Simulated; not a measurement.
**CaGa: computed DOS**

```xyz
4
Lattice="2.1248 -5.6663 0.0000 2.1248 5.6663 0.0000 0.0000 0.0000 4.3282" Properties=species:S:1:pos:R:3 pbc="T T T"
Ca    2.1248    1.6357    3.2461
Ca    2.1248   -1.6357    1.0820
Ga    2.1248    4.9297    3.2461
Ga    2.1248   -4.9297    1.0820
```

Structure from Materials Project entry mp-6914 (possibly hypothetical), not relaxed further.

Level of theory: DFT, r2SCAN, all-electron LAPW, scalar-relativistic.

The runs use a Γ-centred 9×9×9 k mesh, Fermi–Dirac smearing of 0.05 eV, basis error target 1 meV/atom, no spin polarisation.

States per eV and cell, averaged over 0.6 eV, from -5.8 to 3.0 eV, with energies (bin centres) from the Fermi level; empty bins are left out. 

| E (eV) | total |
| --- | --- |
| -5.6 | 0.67 |
| -5.0 | 0.80 |
| -4.4 | 1.04 |
| -3.8 | 0.72 |
| -3.2 | 0.12 |
| -2.6 | 1.14 |
| -2.0 | 1.57 |
| -1.4 | 2.09 |
| -0.8 | 2.79 |
| -0.2 | 2.67 |
| 0.4 | 1.72 |
| 1.0 | 2.31 |
| 1.6 | 2.53 |
| 2.2 | 2.38 |
| 2.8 | 2.05 |

The run behind this (4 atoms in its input) took 2.4 min of wall time on one thread of Intel Xeon Platinum 8375C (Ice Lake). Launch command: `dft run input.yaml --threads 1 --pin off --max-ram 4096MiB --backend cpu --events-out ev --progress --plain --runs-dir out`. The host was shared, and the program was a development build.
